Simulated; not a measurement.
Runs of the program on MnBr2. The structure is trigonal, space group P-3m1 (No. 164). The conventional cell has a = 3.820 Å, b = 3.820 Å, c = 6.190 Å, α = 90.00°, β = 90.00°, γ = 120.00°. Br (site symmetry 3m) is surrounded by 3 Mn at 2.69 Å. Around Mn (site symmetry -3m) lie 6 Br at 2.69 Å.

```csv
potentials or basis,cutoff (eV),basis error allowed,gap on the mesh (eV),pressure (GPa),moment (μB),largest force (eV/Å)
"all-electron LAPW, scalar-relativistic",216,0.002 eV/atom,1.36,-1.4,5.00,0.40
"all-electron LAPW, non-relativistic",215,0.002 eV/atom,(a),-1.0,5.00,0.37
all-electron PAW datasets made for the crystal,220,-,1.36,-1.4,5.00,0.40
"all-electron LAPW, inner shells corrected to Dirac's equation",216,0.002 eV/atom,1.36,-1.4,5.00,0.40
```

Alike in all rows: task band structure; level PBEsol; spin collinear, ferromagnetic start; cell as given; k mesh 8 × 8 × 5; smearing fermi-dirac 0.05 eV.

Fill in the values left out.

(a) 1.34.

Caveats: the cell's inner coordinates are idealised or old, which leaves forces on the atoms; this functional lacks dispersion, which binds the layers, so the pressure and a relaxed spacing across them are unreliable; relativity is left out, which matters for the heavier elements (some runs).

A k mesh can miss the band edges, and the runs leave out spin-orbit coupling on Br.

The runs don't all hold the same shells in valence.

Time and hardware: 4 timed runs behind this (PBEsol band structure; inputs of 3 atoms) took 26 to 34 s of wall time each, on 4 threads of Intel Xeon at 2.5 GHz (Skylake/Cascade Lake). Launch command: `dft run input.yaml --threads 4 --pin off --max-ram 12288MiB --backend cpu --events-out ev --progress --plain --runs-dir out`. The hosts were shared with other jobs. The program was a development build.
